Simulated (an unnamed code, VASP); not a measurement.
# One calculation of MoP, two programs

File run.py:

```python
from ase.calculators.vasp import Vasp
from ase.dft.bandgap import bandgap
from ase.io import read

atoms = read('MoP.cif')
calc = Vasp(
    directory='calc',
    xc='rpbe',
    pp='PBE',
    setups='gw',
    prec='Accurate',
    encut=550,
    ediff=1e-06,
    ismear=0,
    sigma=0.02,
    lreal=False,
    lasph=True,
    nelm=60,
    algo='Fast',
    isif=2,
    lwave=False,
    lcharg=False,
    kpts=[10, 10, 8],
    gamma=True,
)
atoms.calc = calc

print('energy (eV):', atoms.get_potential_energy())
print('free energy (eV):', atoms.get_potential_energy(force_consistent=True))
print('forces (eV/A):')
print(atoms.get_forces())
print('stress (eV/A^3, Voigt):', atoms.get_stress())
print('Fermi level (eV):', calc.get_fermi_level())
gap, top, bottom = bandgap(calc)
print('band gap (eV):', gap, 'from (spin, k, band)', top, 'to', bottom)
```

Contents of MoP.cif:

```cif
data_MoP
_cell_length_a 3.22300000
_cell_length_b 3.22300000
_cell_length_c 3.19100000
_cell_angle_alpha 90.00000000
_cell_angle_beta 90.00000000
_cell_angle_gamma 120.00000000
_space_group_name_H-M_alt 'P1'
_space_group_name_Hall 'P 1'
_space_group_IT_number 1
loop_
_space_group_symop_operation_xyz
'x,y,z'
loop_
_atom_site_label
_atom_site_type_symbol
_atom_site_symmetry_multiplicity
_atom_site_Wyckoff_symbol
_atom_site_fract_x
_atom_site_fract_y
_atom_site_fract_z
_atom_site_occupancy
Mo1 Mo 1 a 0.0000000000 0.0000000000 0.0000000000 1
P1 P 1 a 0.3333333333 0.6666666667 0.5000000000 1
```

The input input.yaml:

```yaml
crystal:
  lattice:
    - [3.223, 0.0, 0.0]
    - [-1.6115, 2.7911998764, 0.0]
    - [0.0, 0.0, 3.191]
  atoms:
    - { symbol: Mo, position: [0.0, 0.0, 0.0] }
    - { symbol: P, position: [0.3333333333, 0.6666666667, 0.5] }
hamiltonian:
  xc: rpbe
  pseudopotentials: { kind: paw }
kpoints:
  mp_grid: { grid: [10, 10, 8] }
scf:
  occupations: { method: gaussian, width: 0.02 }
output:
  forces: true
  stress: true
  eigenvalues: true
```

Alike in both runs: task single point; functional RPBE; k mesh 10 × 10 × 8; occupations gaussian, width 0.02 eV; no spin polarisation.

|  | VASP | unnamed code |
| --- | --- | --- |
| version | VASP 6.6.1 | unnamed code |
| potentials or method | VASP PAW PBE potentials, release 64 (Mo_sv_GW, P_GW) | unnamed-code PAW |
| plane-wave cutoff (eV) | 550 | 420 |
| valence electrons in the cell | 19 | 19 |

|  | VASP | unnamed code | unnamed code less VASP |
| --- | --- | --- | --- |
| gap on the k mesh at the Fermi level (eV) | none | none | - |
| pressure (GPa) | 5.0 | 5.5 | +0.46 |
| largest component of the traceless stress (GPa) | 0.21 | 0.27 | +0.052 |

A gap of «none» marks a metal or a gap that the smearing closes.

Caveats: the PAW data sets were made with another functional, which shifts forces and pressure a little (VASP); the PAW data sets come from PBE, with cores solved anew for the run's functional, which leaves a small shift of forces and pressure (unnamed code).

How long it took:

- unnamed code: 5.6 s of wall time on 2 threads of an Intel Xeon at 2.5 GHz (Skylake/Cascade Lake), started by `dft run input.yaml --threads 2 --pin off --max-ram 5632MiB --backend cpu --events-out ev --progress --plain --runs-dir out`.

Each run was timed once on a host shared with other jobs, which can slow it. A run may also have computed things that aren't shown. The unnamed code was a development build. These times show the scale of the cost.
